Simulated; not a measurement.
## Calculated gradients around a point defect for BiF3 with Al replacing Bi

Defect: Al replacing Bi, neutral cell, 32 atoms; a supercell of BiF3 (space group Pnma) built from a COD entry, with the ions relaxed around the defect (PBE).

```cif
data_AlBi7F24
_symmetry_space_group_name_H-M 'Cm'
_symmetry_Int_Tables_number 8
_cell_length_a 9.6828
_cell_length_b 14.0306
_cell_length_c 8.1542
_cell_angle_alpha 90.000
_cell_angle_beta 126.422
_cell_angle_gamma 90.000
loop_
_atom_site_label
_atom_site_type_symbol
_atom_site_symmetry_multiplicity
_atom_site_Wyckoff_symbol
_atom_site_fract_x
_atom_site_fract_y
_atom_site_fract_z
Al Al 2 a 0.3824 0.5000 0.5819
Bi2 Bi 2 a 0.9694 0.5000 0.6308
Bi3 Bi 4 b 0.3300 0.2523 0.8679
Bi5 Bi 2 a 0.4197 0.5000 0.1644
Bi6 Bi 2 a 0.8976 0.5000 0.0934
Bi7 Bi 4 b 0.2928 0.2488 0.3758
F9 F 4 b 0.7368 0.4011 0.8296
F10 F 4 b 0.2264 0.4069 0.8466
F11 F 4 b 0.3639 0.3505 0.6473
F12 F 4 b 0.8957 0.3419 0.6662
F13 F 4 b 0.3877 0.5816 0.4004
F14 F 4 b 0.8654 0.5951 0.3373
F15 F 4 b 0.0311 0.1466 0.1747
F16 F 4 b 0.0338 0.6559 0.1662
F25 F 2 a 0.1776 0.0000 0.4576
F26 F 2 a 0.1636 0.5000 0.4634
F27 F 4 b 0.2120 0.7491 0.0421
F29 F 2 a 0.0601 0.5000 0.9803
F30 F 2 a 0.0139 0.0000 0.8435
F31 F 4 b 0.0821 0.2470 0.5382
```

One atom of each set is listed; the run and its k-mesh use a cell of 32 atoms with edges of 8.52, 8.15, 9.61 Å.

Level of theory: DFT, PBE, plane waves and PAW, scalar-relativistic, 420 eV cutoff, Γ-centred 3×3×3 k-points, Fermi–Dirac smearing 0.01 eV.

C_Q = eQV_zz/h, which is 24.18 MHz for Q = 1 b and V_zz = 10²¹ V/m²; η = (V_xx − V_yy)/V_zz.

Moments used: Q(27Al) = 146.6 mb; Q(209Bi) = -516.0 mb. A dash for C_Q marks nuclei without such a moment.

The last gradient column comes from a run on the pure host: its own cell of 16 atoms at the same lattice, PBE, 4×4×6 k-points, ions relaxed with PBE. Small differences can come from the two k-meshes. Its pressure is 4 GPa.

Problem. What gradients do the nuclei at and around the defect feel?

Solution. The run is not spin-polarised.

```csv
site,atoms alike,distance (Å),to the next image (Å),V_zz (10²¹ V/m²),η,C_Q (MHz),V_zz (η) in the pure host
Al,1,0.00,8.15,-3.59,0.54,-12.7,Bi 10.19 (0.53)
F30,1,1.72,6.84,10.20,0.51,–,9.38 (0.68)
F26,1,1.73,6.66,8.01,0.87,–,9.38 (0.68)
F13,2,1.90,6.74,7.48,0.94,–,-7.08 (0.60)
F11,2,2.20,6.58,-6.77,0.43,–,-7.08 (0.60)
F9,2,3.09,5.75,7.85,0.72,–,-7.08 (0.60)
F10,2,3.54,5.40,-6.91,0.50,–,-7.08 (0.60)
F25,1,3.55,5.91,12.21,0.25,–,9.38 (0.68)
Bi5,1,3.63,4.55,28.0,0.42,-349,10.19 (0.53)
F16,2,3.75,5.62,-6.76,0.53,–,-7.08 (0.60)
Bi7,2,3.78,6.02,18.32,0.53,-229,10.19 (0.53)
F29,1,3.95,5.32,-8.57,0.87,–,9.38 (0.68)
Bi3,2,4.38,4.98,12.78,0.80,-159,10.19 (0.53)
F12,2,4.84,5.10,-7.25,0.33,–,-7.08 (0.60)
```

The nearest sites are listed, then the nearest (where missing) and the farthest of each element: 14 of 20 sites, with |V_zz| up to 19.00 on the others.

Against the pure host, among the host's own atoms, the gradient tensor moves most on Bi5 at 3.63 Å, by 26.3 along its most changed direction (V_zz from 10.19 to 28.0); on F12, the farthest listed (4.84 Å), it moves by 1.61. On F13, F9 and F29 the largest value lies along another axis than in the host, so the two V_zz can't be compared directly.

The impurity has 6 F at 1.72–2.20 Å. It stands 0.6 Å off the host's site.

The defect repeats with the cell of 32 atoms, so it feels its images. F12 lies about as near to a second image as to the first, so V_zz and η there (zeros too) aren't those beside a lone defect. The relaxation keeps the site symmetry m of the start, so the impurity can move only within its mirror plane; a start off the site could end lower. Spin–orbit coupling is left out, which by the program's warning shifts gradients at and beside Bi by some per cent, and by up to a factor of two. Where η is near 1 the sign of V_zz means little.

Time and hardware: of two timed runs behind this (inputs of 16 to 32 atoms), the shorter took 96 s of wall time and the longer 18 min, on 1 to 4 threads of Arm Neoverse N1 or Arm Neoverse V1. Launch command of the longer: `dft run input.yaml --threads 1 --pin off --max-ram 3072MiB --backend cpu --events-out ev --progress --plain --runs-dir out`. The machines were shared, and the program was a development build.
